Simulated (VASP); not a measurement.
# Settings for Te: band structure

Te, P3_121 (no. 152), 3 atoms in the cell. R2SCAN; PAW potentials Te (PBE set). VASP 6.6.1.

Wanted: band energies at the path's corners within 0.006 eV; gap on the path within 0.003 eV.

Route: KPOINTS_OPT.

Band energies at the path's corners: the two highest filled and two next bands alone, counted from the valence top.

POSCAR:
```
Te
1.0
    4.4540000000      0.0000000000      0.0000000000
   -2.2270000000      3.8572771485      0.0000000000
    0.0000000000      0.0000000000      5.9240000000
Te
3
Direct
    0.7310000000      0.7310000000      0.0000000000
    0.0000000000      0.2690000000      0.6666666667
    0.2690000000      0.0000000000      0.3333333333
```

The series start from Plane-wave cutoff (eV): 200; k-point mesh: 5 × 5 × 3; k points a path segment: 12; Precision mode (PREC): Accurate; Bands in all (NBANDS): 22; Aspherical gradient terms in the spheres (LASPH): yes. Each series keeps the choices made before it, and each single choice may use up half of a tolerance.

## Plane-wave cutoff (eV)

| Plane-wave cutoff (eV) | Band energies at the path's corners, largest deviation (eV) | Gap on the path (eV) | Time (s) |
|---|---|---|---|
| 140 | 0.0021 | 0.3089 | 43 |
| 180 | 0.0014 | 0.3097 | 59 |
| 200 | 0.0012 | 0.3087 | 59 |
| 230 | 0.0007 | 0.3091 | 63 |
| 280 | 0.0003 | 0.3095 | 65 |
| 350 | 0.0004 | 0.3098 | 131 |
| 500 (reference) | 0.0000 | 0.3094 | 171 |

Chosen: 140, the loosest value from which every tighter one stays within half of the tolerance.

## k-point mesh

| k-point mesh | Band energies at the path's corners, largest deviation (eV) | Gap on the path (eV) | Time (s) |
|---|---|---|---|
| 2 × 2 × 2 | 0.0283 | 0.3367 | 39 |
| 3 × 3 × 2 | 0.0090 | 0.3088 | 44 |
| 4 × 4 × 3 | 0.0032 | 0.3076 | 40 |
| 5 × 5 × 3 | 0.0007 | 0.3089 | 43 |
| 6 × 6 × 4 | 0.0009 | 0.3090 | 56 |
| 7 × 7 × 5 | 0.0010 | 0.3094 | 59 |
| 9 × 9 × 6 (reference) | 0.0000 | 0.3084 | 89 |

Chosen: 5 × 5 × 3.

## k points a path segment

| k points a path segment | Band energies at the path's corners, largest deviation (eV) | Gap on the path (eV) | Time (s) |
|---|---|---|---|
| 5 | 0.0267 | 0.3309 | 33 |
| 8 | 0.0056 | 0.3098 | 37 |
| 12 | 0.0047 | 0.3089 | 43 |
| 20 | 0.0019 | 0.3023 | 56 |
| 32 (reference) | 0.0000 | 0.3042 | 84 |

Chosen: 32; the next looser run is off by more than half of the tolerance, so convergence isn't shown beyond this value.

## Precision mode (PREC)

| Precision mode (PREC) | Band energies at the path's corners, largest deviation (eV) | Gap on the path (eV) | Time (s) |
|---|---|---|---|
| SingleN | 0.0041 | 0.3012 | 50 |
| Normal | 0.0002 | 0.3042 | 56 |
| Accurate (reference) | 0.0000 | 0.3042 | 84 |

Chosen: Normal.

## Bands in all (NBANDS)

| Bands in all (NBANDS) | Band energies at the path's corners, largest deviation (eV) | Gap on the path (eV) | Time (s) |
|---|---|---|---|
| 11 | 0.0031 | 0.3041 | 42 |
| 12 | 0.0001 | 0.3042 | 36 |
| 13 | 0.0001 | 0.3042 | 39 |
| 15 | 0.0001 | 0.3040 | 39 |
| 22 | 0.0003 | 0.3042 | 56 |
| 32 (reference) | 0.0000 | 0.3041 | 70 |

Chosen: 12.

## Aspherical gradient terms in the spheres (LASPH)

| Aspherical gradient terms in the spheres (LASPH) | Band energies at the path's corners, largest deviation (eV) | Gap on the path (eV) | Time (s) |
|---|---|---|---|
| yes | 0.0000 | 0.3042 | 36 |
| no | 0.0167 | 0.3209 | 22 |

Chosen: yes; no other choice that stays within half of the tolerance saves 30 % of the time.

## All choices together

| Input | Band energies at the path's corners, largest deviation (eV) | Gap on the path (eV) | Time (s) |
|---|---|---|---|
| the program's defaults (naive) | 0.0198 | 0.3233 | 14 |
| chosen settings | 0.0025 | 0.3042 | 36 |
| reference settings throughout | 0.0000 | 0.3047 | 718 |

The chosen settings stay within the tolerance of the reference run, but the reference itself isn't shown to be converged in: k points a path segment.

The naive input against the chosen one: 12 points a path segment instead of 32; 4 × 4 × 3 k points instead of 5 × 5 × 3; ISMEAR left to the program instead of 0; SIGMA left to the program instead of 0.03; PREC left to the program instead of Normal; LASPH left to the program instead of yes; LREAL left to the program instead of no; ALGO left to the program instead of Normal; EDIFF left to the program instead of 1e-6.

## The input

INCAR:
```
  METAGGA = R2SCAN
  ISMEAR = 0
  SIGMA = 0.03
  LWAVE = F
  LCHARG = F
  NBANDS = 12
  PREC = Normal
  LASPH = T
  LREAL = F
  ALGO = Normal
  EDIFF = 1E-6
  NELM = 120
  GGA_COMPAT = F
  ENCUT = 140
  EFERMI = MIDGAP
  LMIXTAU = T
```

KPOINTS:
```
Automatic mesh
0
Gamma
  5 5 3
  0 0 0
```

KPOINTS_OPT:
```
path GMKGALHA,LM,KH
32
line-mode
reciprocal
 0.0000000000  0.0000000000  0.0000000000  G
 0.5000000000  0.0000000000  0.0000000000  M

 0.5000000000  0.0000000000  0.0000000000  M
 0.3333333333  0.3333333333  0.0000000000  K

 0.3333333333  0.3333333333  0.0000000000  K
 0.0000000000  0.0000000000  0.0000000000  G

 0.0000000000  0.0000000000  0.0000000000  G
 0.0000000000  0.0000000000  0.5000000000  A

 0.0000000000  0.0000000000  0.5000000000  A
 0.5000000000  0.0000000000  0.5000000000  L

 0.5000000000  0.0000000000  0.5000000000  L
 0.3333333333  0.3333333333  0.5000000000  H

 0.3333333333  0.3333333333  0.5000000000  H
 0.0000000000  0.0000000000  0.5000000000  A

 0.5000000000  0.0000000000  0.5000000000  L
 0.5000000000  0.0000000000  0.0000000000  M

 0.3333333333  0.3333333333  0.0000000000  K
 0.3333333333  0.3333333333  0.5000000000  H
```

Commands:
```
cat potpaw_PBE.64/Te/POTCAR > POTCAR
mpirun -np 1 vasp_std > vasp.out
```

Limits: r2SCAN gaps are mostly well below measured ones; spin-orbit coupling is off, though it shifts bands of the heavy elements by a tenth of an eV to more than one.

The chosen input took VASP 6.6.1 36 s on 1 core (Intel Xeon 6975P-C (Granite Rapids)), a shared host.
